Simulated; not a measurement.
The following input was run with an electronic-structure code.

```yaml
crystal:
  lattice:
    - [4.62970962, 0.0, 0.0]
    - [0.0, 4.62970962, 0.0]
    - [0.0, 0.0, 4.62970962]
  atoms:
    - { symbol: Ca, position: [0.0, 0.0, 0.0] }
    - { symbol: Tl, position: [0.0, 0.5, 0.5] }
    - { symbol: Tl, position: [0.5, 0.0, 0.5] }
    - { symbol: Tl, position: [0.5, 0.5, 0.0] }
basis:
  ecutwfc: 420
kpoints:
  mp_grid: { grid: [10, 10, 10] }
hamiltonian:
  xc: pbesol
scf:
  occupations: { method: gaussian, width: 0.1 }
output:
  forces: true
  stress: true
  eigenvalues: true
  populations: true
```

It can be run as
```bash
dft run input.yaml --threads 1 --pin off --backend cpu --events-out ev --progress --plain --runs-dir out  # memory cap (--max-ram) not shown
```

Method: DFT PBEsol, scalar-relativistic, plane waves, PAW.

From the run's log, abridged:

```
Pseudopotentials: kind: paw
Pseudopotential: Ca, paw, valence charge 10, recommended cutoff 420 eV (normal)
Pseudopotential: Tl, paw, valence charge 13, recommended cutoff 420 eV (normal)
Functional definition: PBEsol
Crystal: 4 atoms, lattice volume = 99.234 Å³
Basis set: ecut = 420 eV, 1935 PW (Γ), exchange–correlation on 64×64×64 points (8 copies of the dense FFT grid, shifted against one another)
Bands: 30, of which v1, the nominal top of the filled ones, is band 25 counted from 1 (24 counted from 0)
Symmetry: 48 space group operations
Space group: Pm-3m (ITA 221), of the structure as read, at distance tolerance 4.6e-5 Å
k-points: 56 of 1000
Initial density: superposition of atomic densities (neutral atoms: chi_scale 0, normalization atom), corrected by the library's trained network
Initial wavefunctions: pseudopotential atomic-orbital guess
Functional: x = pbesol(κ = 0.804, μ = 0.12345679), c = pbesol(β = 0.046)
SCF iter   1: F=—  HF=-35681.827792 eV  |F-HF|=—  |Δ(HF+E_count)|=         —  Δρ=3.62e-3  dr2=1.70e-2  ethr=1.77e-3  ⟨swp⟩=7.7  Hψ=7912  notcnv=0
SCF iter   2: F=—  HF=-35681.823834 eV  |F-HF|=—  |Δ(HF+E_count)|=   3.96e-3  Δρ=1.90e-3  dr2=5.80e-3  ethr=3.47e-5  ⟨swp⟩=2.7  Hψ=3586  notcnv=0  defer=34
SCF iter   3: F=—  HF=-35681.821772 eV  |F-HF|=—  |Δ(HF+E_count)|=   2.06e-3  Δρ=5.73e-4  dr2=5.95e-4  ethr=1.18e-5  ⟨swp⟩=2.0  Hψ=2982  notcnv=0  defer=34
SCF iter   4: F=—  HF=-35681.821612 eV  |F-HF|=—  |Δ(HF+E_count)|=   1.60e-4  Δρ=1.34e-4  dr2=3.95e-5  ethr=1.21e-6  ⟨swp⟩=2.1  Hψ=2932  notcnv=0  defer=34
SCF iter   5: F=—  HF=-35681.821599 eV  |F-HF|=—  |Δ(HF+E_count)|=   1.26e-5  Δρ=5.33e-5  dr2=5.92e-6  ethr=8.06e-8  ⟨swp⟩=2.1  Hψ=2009  notcnv=0  defer=34
SCF iter   6: F=—  HF=-35681.821599 eV  |F-HF|=—  |Δ(HF+E_count)|=   8.16e-7  Δρ=1.44e-5  dr2=3.50e-7  ethr=1.21e-8  ⟨swp⟩=2.0  Hψ=1950  notcnv=0  defer=34
SCF iter   7: F=-35681.821599 eV  HF=-35681.821599 eV  |F-HF|=9.08e-9  |Δ(HF+E_count)|=   3.17e-8  Δρ=3.44e-6  dr2=2.41e-8  ethr=2.04e-10  ⟨swp⟩=7.2  Hψ=6686  notcnv=0
SCF 1 converged in 7 iterations: F = -35681.821599 eV  dr2 = 2.41e-8
SCF converged after 7 iterations
Free energy (F): -35681.821599 eV
Harris-Foulkes:  -35681.821599 eV  (|F-HF|=9.08e-9)
Internal energy: -35681.813677 eV  (E = F + TS)
E sigma→0 (E₀):  -35681.817638 eV
Entropy (-TS):   -0.007922 eV (-1.980 meV/atom)
Fermi energy:    11.649466 eV
--- Per-component energies (eV) ---
  E_band       = -36.472883
  E_kinetic    = 1286.640503
  E_local      = -3086.008565  (includes V_loc(G=0)·N_el)
  E_nonlocal   = 1021.178480
  E_hartree    = 1116.513628
  E_xc         = -824.653564
  E_vxc        = -600.780526  (∫ρ·V_xc dr)
  E_paw        = -30892.219323  (= ΣΔE_a)
  E_vpaw       = -890.527280  (= ΣTr[D̂ρ^β])
  E_aug_tail   = 0.000094  (compensation charges beyond the density's cutoff)
  E_ewald      = -4303.498519
  E_core_change = 0.233589  (= ΣΔE_core)
  E_smearing   = -0.007922  (= −TS)
--- Forces (eV/Å), atoms counted from 1 ---
  atom   1  Ca     0.00000000     0.00000000     0.00000000
  atom   2  Tl     0.00000000     0.00000000     0.00000000
  atom   3  Tl     0.00000000     0.00000000     0.00000000
  atom   4  Tl     0.00000000     0.00000000     0.00000000
--- Stress (GPa, compression-positive) ---
        4.070248       0.000000       0.000000
        0.000000       4.070248       0.000000
        0.000000       0.000000       4.070248
  P = ⅓ Tr σ = 4.0702 GPa (40.702 kbar)
--- Band table (eV; the first three rows and the last of 56) ---
  k-point 0: bands = ["-29.3376", "-10.4795", "-10.4795", "-10.4795", "-0.5192", "-0.4802", "-0.4802", "-0.4802", "-0.2441", "-0.2441", "0.1417", "0.1417", "0.1417", "0.3889", "0.3889", "0.5841", "0.7004", "0.7004", "0.7004", "1.4190", "8.0258", "8.0258", "10.1514", "10.1514", "10.1514", "14.9836", "14.9836", "14.9836", "15.2854", "15.2854"]
  k-point 1: bands = ["-29.3375", "-10.4821", "-10.4797", "-10.4797", "-0.4979", "-0.4740", "-0.4578", "-0.4578", "-0.2366", "-0.2239", "0.1352", "0.1432", "0.1432", "0.3733", "0.3894", "0.5693", "0.6663", "0.6663", "0.7005", "1.4959", "7.4629", "8.0602", "10.2185", "10.2185", "10.6568", "14.4255", "14.6668", "14.6668", "14.9784", "15.3041"]
  k-point 2: bands = ["-29.3373", "-10.4890", "-10.4802", "-10.4802", "-0.4572", "-0.4381", "-0.3921", "-0.3921", "-0.2168", "-0.1666", "0.1174", "0.1463", "0.1463", "0.3263", "0.3902", "0.5268", "0.5707", "0.5707", "0.7005", "1.7278", "6.4411", "8.1586", "10.4019", "10.4019", "11.5045", "13.4035", "14.2017", "14.2017", "14.9646", "15.3387"]
  k-point 55: bands = ["-29.3359", "-10.4940", "-10.4940", "-10.4940", "-0.3466", "-0.3466", "-0.3466", "-0.3294", "-0.1313", "-0.1313", "-0.1313", "0.2212", "0.2212", "0.2212", "0.2442", "0.2442", "0.6090", "0.6090", "0.6090", "5.9689", "5.9689", "5.9689", "8.1030", "9.2463", "9.2463", "9.2463", "14.5059", "15.5024", "15.5024", "16.1651"]
--- Löwdin populations: 4 sites ---
  site symbol q [e]
     0     Ca      8.2153
     1     Tl     13.4838
     2     Tl     13.4838
     3     Tl     13.4838
  spilling = 0.006803 (of n_electrons = 49.000000)
```

The run converged.

Spin–orbit coupling is left out, which can shift energies with elements as heavy as these.

The PBEsol single point behind this (4 atoms in its input) took 3.9 s on one thread (processor not recorded). The program was a development build.
